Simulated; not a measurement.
## LaMg2Pd with scf.mixing.algorithm, scf.mixing.beta, scf.mixing.ndim, scf.occupations.method, scf.occupations.width, hamiltonian.pseudopotentials, basis.ecutwfc changed

All numbers are calculated (PBEsol, no spin polarisation, no spin-orbit coupling; PAW set soft_2, 420 eV, k-mesh 8×8×4), not measured. These are the settings of the reference run.

Cell:

```
La Mg Pd
1.0
     2.14902   -5.18472    0.00000
     2.14902    5.18472    0.00000
     0.00000    0.00000    8.26082
La Mg Pd
2 4 2
Direct
  0.43882 0.56118 0.75000
  0.56118 0.43882 0.25000
  0.15241 0.84759 0.94583
  0.84759 0.15241 0.05417
  0.84759 0.15241 0.44583
  0.15241 0.84759 0.55417
  0.72284 0.27716 0.75000
  0.27716 0.72284 0.25000
```

The reference run of this cell is solved again as a single point with these keys changed:

| key | reference run | changed run |
| --- | --- | --- |
| scf.mixing.algorithm | not typed | broyden |
| scf.mixing.beta | not typed | 0.7 |
| scf.mixing.ndim | not typed | 2 |
| scf.occupations.method | gaussian | methfessel_paxton |
| scf.occupations.width | 0.05 | 0.15 |
| hamiltonian.pseudopotentials | not typed | {kind: paw, source: jth} |
| basis.ecutwfc | 420 | not typed |

Question: Does this change matter?

Answer: It is refused before the calculation starts. Message: Error: inconsistent input (hamiltonian.pseudopotentials.source, hamiltonian.xc, hamiltonian.pseudopotentials.xc_functional): this build's library has no table of `source: jth` for `kind: paw` and the PBEsol files: it has one for `kind: paw` and the PBE files, or for `kind: paw` and the LDA files. Leave `source` out
